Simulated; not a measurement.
## Hf: changes ranked by their effect on the pressure

```
CELL_PARAMETERS angstrom
3.19670 0.00000 0.00000
-1.59835 2.76842 0.00000
0.00000 0.00000 5.05780
ATOMIC_POSITIONS crystal
Hf 0.33333 0.66667 0.25000
Hf 0.66667 0.33333 0.75000
```

Atoms are numbered in the order listed.

The cell is COD entry 9008501, as deposited and not checked against the literature; nothing was relaxed.

These are results of DFT, PBE, all-electron LAPW, scalar-relativistic, not measurements.

Settings: a Γ-centred 13×13×7 k mesh, Fermi–Dirac smearing of 0.05 eV, basis error target 0.5 meV/atom, no spin polarisation.

Spin–orbit coupling is off unless a change turns it on.

In this reference run the pressure is 0.8 GPa (positive in compression). Each change below is made alone, on the same k mesh, with fractional coordinates held unless an atom is moved; x, y and z are the Cartesian axes.

Problem. Order the changes by the shift of the pressure, most negative first.
A. equal xy, yz and zx engineering shear strains of -3 %
B. volume scaled by 0.98
C. volume scaled by 0.99
D. no relativity
E. functional lda
F. functional r2scan

Solution. E (-8.4 GPa), F (-0.9 GPa), A (+0.1 GPa), C (+1.1 GPa), B (+2.3 GPa), D (+4.8 GPa).

Cost: 7 timed runs behind this (inputs of 2 atoms) took 45 s to 2.1 min of wall time each (median 49 s), on one thread of Arm Neoverse V1 or Intel Xeon 6975P-C (Granite Rapids), where recorded. Some hosts were shared with other jobs. The program was a development build.
